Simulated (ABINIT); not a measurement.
# CaP2Ru2 (I4/mmm) in ABINIT: further runs

Aim: see how the results for CaP2Ru2 move with the level of theory and the settings. Levels: LDA, PBEsol. Tasks: single point.

Everything below comes from runs of ABINIT 10.8.3 (patched build). Logs are shortened: lines on timing, memory, paths and dates and some standing lists are left out, and cuts for length are marked. The log counts tension as positive stress, the text compression.

### 1 The crystal as given

The structure is tetragonal, space group I4/mmm (No. 139). Conventional cell: a = 4.047 Å, b = 4.047 Å, c = 9.927 Å, α = 90.00°, β = 90.00°, γ = 90.00°. Ru (site symmetry -4m2) has 4 P at 2.32 Å as nearest neighbours. Ca (site symmetry 4/mmm) has 10 P at 3.16 to 3.62 Å and 8 Ru at 3.20 Å as nearest neighbours. P (site symmetry 4mm) has 4 Ru at 2.32 Å as nearest neighbours.

The cell is a database's computed one.

### 2 Single point, LDA

The input, run.abi:

```
# Pseudopotentials
pp_dirpath "./"
pseudos "Ru.upf, Ca.upf, P.upf"

# Structure
acell 10.8269091229 10.8269091229 10.8269091229
rprim
    -0.3531458933     0.3531458933     0.8663578683
     0.3531458933    -0.3531458933     0.8663578683
     0.3531458933     0.3531458933    -0.8663578683
ntypat 3
znucl 44 20 15
natom 5
typat 1 1 2 3 3
xred
     0.2500000000     0.7500000000     0.5000000000
     0.7500000000     0.2500000000     0.5000000000
     0.0000000000     0.0000000000     0.0000000000
     0.3642886000     0.3642886000     0.0000000000
     0.6357114000     0.6357114000     0.0000000000

# Plane-wave basis
ecut 35.0

# k points
kptopt 1
ngkpt 7 7 7
nshiftk 1
shiftk 0.0 0.0 0.0

# Exchange and correlation
ixc 7

# Bands and occupations
nband 32
occopt 3
tsmear 0.00183747

# SCF cycle
nstep 100
tolvrs 1.0e-10

# Output
iomode 3
prtwf 0
prtden 0
prteig 0
prtebands 0
enunit 2
```

Potentials or basis: PseudoDojo NC SR LDA v0.4.1 standard.

The run is started by

```sh
> abinit run.abi > log 2>&1
```

run.abo:

```text
.Version 10.8.3 of ABINIT
 Symmetries : space group I4/m m m (#139); Bravais tI (body-center tetrag.)
================================================================================
 Values of the parameters that define the memory need of the present run
     intxc =       0    ionmov =       0      iscf =       7    lmnmax =       6
     lnmax =       6     mgfft =      60  mpssoang =       3    mqgrid =    3001
     natom =       5  nloc_mem =       1    nspden =       1   nspinor =       1
    nsppol =       1      nsym =      16    n1xccc =    2501    ntypat =       3
    occopt =       3   xclevel =       1
       mpw =        5446          nfft =      216000          nkpt =          40
================================================================================
================================================================================

--------------------------------------------------------------------------------
------------- Echo of variables that govern the present computation ------------
--------------------------------------------------------------------------------
 -outvars: echo values of preprocessed input variables --------
            acell      1.0826909123E+01  1.0826909123E+01  1.0826909123E+01 Bohr
              amu      1.01070000E+02  4.00780000E+01  3.09737620E+01
             ecut      3.50000000E+01 Hartree
           enunit           2
              ixc           7
         kptrlatt        7    0    0      0    7    0      0    0    7
          kptrlen      5.35286989E+01
            natom           5
            nband          32
            ngfft          60      60      60
             nkpt          40
            nstep         100
             nsym          16
           ntypat           3
           occopt           3
           prtden           0
        prtebands           0
           prteig           0
            prtwf           0
            rprim     -3.5314589330E-01  3.5314589330E-01  8.6635786830E-01
                       3.5314589330E-01 -3.5314589330E-01  8.6635786830E-01
                       3.5314589330E-01  3.5314589330E-01 -8.6635786830E-01
          spgroup         139
           tolvrs      1.00000000E-10
           tsmear      1.83747000E-03 Hartree
            typat      1  1  2  3  3
           xangst      2.0232976840E+00  1.0370721860E-17  2.4818352722E+00
                       5.1853609299E-18  2.0232976840E+00  2.4818352722E+00
                       0.0000000000E+00  0.0000000000E+00  0.0000000000E+00
                      -2.0256107522E-17  5.9568731706E-17  3.6164171869E+00
                       6.3843462012E-17  4.7600665034E-18  6.3109239017E+00
            xcart      3.8234784939E+00  1.9597824043E-17  4.6899889540E+00
                       9.7989120216E-18  3.8234784939E+00  4.6899889540E+00
                       0.0000000000E+00  0.0000000000E+00  0.0000000000E+00
                      -3.8278495593E-17  1.1256858859E-16  6.8340380403E+00
                       1.2064665813E-16  8.9952220325E-18  1.1925917776E+01
             xred      2.5000000000E-01  7.5000000000E-01  5.0000000000E-01
                       7.5000000000E-01  2.5000000000E-01  5.0000000000E-01
                       0.0000000000E+00  0.0000000000E+00  0.0000000000E+00
                       3.6428860000E-01  3.6428860000E-01  9.7149876896E-18
                       6.3571140000E-01  6.3571140000E-01  1.6953394713E-17
            znucl       44.00000   20.00000   15.00000

================================================================================

 chkinp: Checking input parameters for consistency.

================================================================================
== DATASET  1 ==================================================================

--- !DatasetInfo
iteration_state: {dtset: 1, }
dimensions: {natom: 5, nkpt: 40, mband: 32, nsppol: 1, nspinor: 1, nspden: 1, mpw: 5446, }
cutoff_energies: {ecut:  35.0, pawecutdg:  -1.0, }
electrons: {nelect:   5.20000000E+01, charge:   0.00000000E+00, occopt:   3.00000000E+00, tsmear:   1.83747000E-03, }
meta: {optdriver: 0, ionmov: 0, optcell: 0, iscf: 7, paral_kgb: 0, }
...

 Exchange-correlation functional for the present dataset will be:
  LDA: Perdew-Wang 92 LSD fit to Ceperley-Alder data - ixc=7
  J.P.Perdew and Y.Wang, PRB 45, 13244 (1992)

 Real(R)+Recip(G) space primitive vectors, cartesian coordinates (Bohr,Bohr^-1):
 R(1)= -3.8234785  3.8234785  9.3799779  G(1)=  0.0000000  0.1307710  0.0533050
 R(2)=  3.8234785 -3.8234785  9.3799779  G(2)=  0.1307710  0.0000000  0.0533050
 R(3)=  3.8234785  3.8234785 -9.3799779  G(3)=  0.1307710  0.1307710  0.0000000
 Unit cell volume ucvol=  5.4850313E+02 bohr^3
 Angles (23,13,12)=  1.38640294E+02  1.38640294E+02  5.99237608E+01 degrees

 getcut: wavevector=  0.0000  0.0000  0.0000  ngfft=  60  60  60
         ecut(hartree)=     35.000   => boxcut(ratio)=   2.08204

--- Pseudopotential description ------------------------------------------------
- pspini: atom type   1  psp file is ./Ru.upf
12 -1012 2 -1 1548                            pspcod,pspxc,lmax,lloc,mmax
     nproj     2     2     2

- pspini: atom type   2  psp file is ./Ca.upf
12 -1012 2 -1 1724                            pspcod,pspxc,lmax,lloc,mmax
     nproj     2     2     2

- pspini: atom type   3  psp file is ./P.upf
12 -1012 2 -1 1298                            pspcod,pspxc,lmax,lloc,mmax
     nproj     2     2     2
[... 44 lines left out ...]
lattice_volume:   5.4850313E+02
convergence: {deltae:  1.884E-11, res2:  2.684E-11, residm:  4.746E-04, diffor: null, }
etotal    :  -2.55029884E+02
entropy   :   0.00000000E+00
fermie    :   4.09016503E-01
cartesian_stress_tensor: # hartree/bohr^3
- [  2.55422049E-04,   0.00000000E+00,   0.00000000E+00, ]
- [  0.00000000E+00,   2.55422049E-04,   0.00000000E+00, ]
- [  0.00000000E+00,   0.00000000E+00,   2.48906083E-04, ]
pressure_GPa:  -7.4509E+00
xred      :
- [  2.5000E-01,   7.5000E-01,   5.0000E-01, Ru]
- [  7.5000E-01,   2.5000E-01,   5.0000E-01, Ru]
- [  0.0000E+00,   0.0000E+00,   0.0000E+00, Ca]
- [  3.6429E-01,   3.6429E-01,   9.7150E-18,  P]
- [  6.3571E-01,   6.3571E-01,   1.6953E-17,  P]
cartesian_forces: # hartree/bohr
- [ -5.54614888E-21,  -1.25138015E-22,  -8.41005078E-31, ]
- [ -5.54614888E-21,  -1.25138014E-22,  -1.00920609E-30, ]
- [ -5.54614887E-21,  -1.25138011E-22,   6.72804062E-31, ]
- [  2.76828273E-20,   5.99878386E-21,  -6.76171246E-05, ]
- [ -1.10443807E-20,  -5.62336982E-21,   6.76171246E-05, ]
force_length_stats: {min:   5.54756044E-21, max:   6.76171246E-05, mean:   2.70468498E-05, }
...

 Integrated electronic density in atomic spheres:
 ------------------------------------------------
 Atom  Sphere_radius  Integrated_density
    1        2.00000         13.00857840
    2        2.00000         13.00857840
    3        2.00000          7.60556551
    4        2.00000          2.84906305
    5        2.00000          2.84906305
================================================================================

 ----iterations are completed or convergence reached----

 Mean square residual over all n,k,spin=   42.611E-07; max=  47.457E-05
 reduced coordinates (array xred) for    5 atoms
       0.250000000000      0.750000000000      0.500000000000
       0.750000000000      0.250000000000      0.500000000000
       0.000000000000      0.000000000000      0.000000000000
       0.364288600000      0.364288600000      0.000000000000
       0.635711400000      0.635711400000      0.000000000000
 rms dE/dt=  4.0113E-04; max dE/dt=  6.3425E-04; dE/dt below (all hartree)
    1       0.000000000000      0.000000000000      0.000000000000
    2       0.000000000000      0.000000000000      0.000000000000
    3      -0.000000000000     -0.000000000000     -0.000000000000
    4       0.000634247135      0.000634247135     -0.000634247135
    5      -0.000634247135     -0.000634247135      0.000634247135

 cartesian coordinates (angstrom) at end:
    1      2.02329768396874     0.00000000000000     2.48183527215816
    2      0.00000000000000     2.02329768396874     2.48183527215816
    3      0.00000000000000     0.00000000000000     0.00000000000000
    4     -0.00000000000000     0.00000000000000     3.61641718690047
    5      0.00000000000000     0.00000000000000     6.31092390173219

 cartesian forces (hartree/bohr) at end:
    1     -0.00000000000000    -0.00000000000000    -0.00000000000000
    2     -0.00000000000000    -0.00000000000000    -0.00000000000000
    3     -0.00000000000000    -0.00000000000000     0.00000000000000
    4      0.00000000000000     0.00000000000000    -0.00006761712462
    5     -0.00000000000000    -0.00000000000000     0.00006761712462
 frms,max,avg= 2.4690283E-05 6.7617125E-05   0.000E+00  0.000E+00  0.000E+00 h/b

 cartesian forces (eV/Angstrom) at end:
    1     -0.00000000000000    -0.00000000000000    -0.00000000000000
    2     -0.00000000000000    -0.00000000000000    -0.00000000000000
    3     -0.00000000000000    -0.00000000000000     0.00000000000000
    4      0.00000000000000     0.00000000000000    -0.00347701234730
    5     -0.00000000000000    -0.00000000000000     0.00347701234730
 frms,max,avg= 1.2696254E-03 3.4770123E-03   0.000E+00  0.000E+00  0.000E+00 e/A
 length scales= 10.826909122900 10.826909122900 10.826909122900 bohr
              =  5.729353568470  5.729353568470  5.729353568470 angstroms
 Fermi (or HOMO) energy (hartree) =   0.40902   Average Vxc (hartree)=  -0.44149
 Eigenvalues (hartree) for nkpt=  40  k points:
 kpt#   1, nband= 32, wtk=  0.00292, kpt=  0.0000  0.0000  0.0000 (reduced coord)
  -2.25812   -2.25602   -1.16820   -1.16820   -1.15736   -1.15736   -1.15487   -1.15212
  -1.07588   -0.38830   -0.38830   -0.38766   -0.06961    0.00603    0.15359    0.20732
   0.20732    0.23446    0.24937    0.28192    0.28192    0.35940    0.36233    0.38417
   0.39312    0.39312    0.43885    0.44761    0.49717    0.49717    0.50633    0.56051
      occupation numbers for kpt#   1
   2.00000    2.00000    2.00000    2.00000    2.00000    2.00000    2.00000    2.00000
   2.00000    2.00000    2.00000    2.00000    2.00000    2.00000    2.00000    2.00000
   2.00000    2.00000    2.00000    2.00000    2.00000    2.00000    2.00000    2.00000
   1.99965    1.99965    0.00000    0.00000    0.00000    0.00000    0.00000    0.00000
 prteigrs : prtvol=0 or 1, do not print more k-points.

 Fermi (or HOMO) energy (eV) =  11.12991   Average Vxc (eV)= -12.01360
 Eigenvalues (   eV  ) for nkpt=  40  k points:
 kpt#   1, nband= 32, wtk=  0.00292, kpt=  0.0000  0.0000  0.0000 (reduced coord)
 -61.44661  -61.38941  -31.78824  -31.78824  -31.49344  -31.49344  -31.42570  -31.35082
 -29.27620  -10.56606  -10.56606  -10.54879   -1.89415    0.16421    4.17947    5.64146
   5.64146    6.37985    6.78563    7.67138    7.67138    9.77983    9.85958   10.45383
  10.69738   10.69738   11.94178   12.18008   13.52873   13.52873   13.77793   15.25234
 prteigrs : prtvol=0 or 1, do not print more k-points.

--- !EnergyTerms
iteration_state     : {dtset: 1, }
comment             : Components of total free energy in Hartree
kinetic             :  8.41736019804965E+01
hartree             :  6.26170907256386E+01
xc                  : -4.56546486172136E+01
Ewald energy        : -1.72185149486565E+02
psp_core            :  6.36960702616635E+00
local_psp           : -2.10536893548608E+02
non_local_psp       :  2.01869826810358E+01
internal            : -2.55029409239050E+02
'-kT*entropy'       : -4.74929875511484E-04
total_energy        : -2.55029884168925E+02
total_energy_eV     : -6.93971668238841E+03
band_energy         : -2.07487147806515E+01
...

 Cartesian components of stress tensor (hartree/bohr^3)
  sigma(1 1)=  2.55422049E-04  sigma(3 2)=  0.00000000E+00
  sigma(2 2)=  2.55422049E-04  sigma(3 1)=  0.00000000E+00
  sigma(3 3)=  2.48906083E-04  sigma(2 1)=  0.00000000E+00

-Cartesian components of stress tensor (GPa)         [Pressure= -7.4509E+00 GPa]
- sigma(1 1)=  7.51477614E+00  sigma(3 2)=  0.00000000E+00
- sigma(2 2)=  7.51477614E+00  sigma(3 1)=  0.00000000E+00
- sigma(3 3)=  7.32306978E+00  sigma(2 1)=  0.00000000E+00

== END DATASET(S) ==============================================================
================================================================================

 -outvars: echo values of variables after computation  --------
            acell      1.0826909123E+01  1.0826909123E+01  1.0826909123E+01 Bohr
           etotal     -2.5502988417E+02
            fcart     -5.5461488774E-21 -1.2513801495E-22 -8.4100507801E-31
                      -5.5461488774E-21 -1.2513801372E-22 -1.0092060936E-30
                      -5.5461488728E-21 -1.2513801083E-22  6.7280406241E-31
                       2.7682827313E-20  5.9987838632E-21 -6.7617124623E-05
                      -1.1044380686E-20 -5.6233698237E-21  6.7617124623E-05
            rprim     -3.5314589330E-01  3.5314589330E-01  8.6635786830E-01
                       3.5314589330E-01 -3.5314589330E-01  8.6635786830E-01
                       3.5314589330E-01  3.5314589330E-01 -8.6635786830E-01
           strten      2.5542204934E-04  2.5542204934E-04  2.4890608282E-04
                       0.0000000000E+00  0.0000000000E+00  0.0000000000E+00
           xangst      2.0232976840E+00  1.0370721860E-17  2.4818352722E+00
                       5.1853609299E-18  2.0232976840E+00  2.4818352722E+00
                       0.0000000000E+00  0.0000000000E+00  0.0000000000E+00
                      -2.0256107522E-17  5.9568731706E-17  3.6164171869E+00
                       6.3843462012E-17  4.7600665034E-18  6.3109239017E+00
             xred      2.5000000000E-01  7.5000000000E-01  5.0000000000E-01
                       7.5000000000E-01  2.5000000000E-01  5.0000000000E-01
                       0.0000000000E+00  0.0000000000E+00  0.0000000000E+00
                       3.6428860000E-01  3.6428860000E-01  9.7149876896E-18
                       6.3571140000E-01  6.3571140000E-01  1.6953394713E-17
 Calculation completed.
```

It took 7.9 min on 1 thread of Intel Xeon Platinum 8488C (Sapphire Rapids), shared host; peak memory 0.21 GiB.

What came out:

```yaml
Free_energy: -6939.7167 eV
Largest_force: 0.003 eV/Å
Band_gap_on_the_k_mesh: none (metal or under the smearing width)
Valence_electrons_inside_the_program's_atomic_spheres: Ru 13.01; Ca 7.61; P 2.85
```

Forces on the atoms (eV/Å):
```
Ru   0.000  0.000  0.000
Ru   0.000  0.000  0.000
Ca   0.000  0.000  0.000
P    0.000  0.000 -0.003
P    0.000  0.000  0.003
```

Levels at points of the mesh, in eV from the Fermi level:
```
           k point  band 23  band 24  band 25  band 26  band 27  band 28  band 29  band 30
(0.00, 0.00, 0.00)    -1.27    -0.68    -0.43    -0.43     0.81     1.05     2.40     2.40
```

Caveat: the cutoff is too short for stress, so the log's stress isn't used.

[end of part 1 of 2]
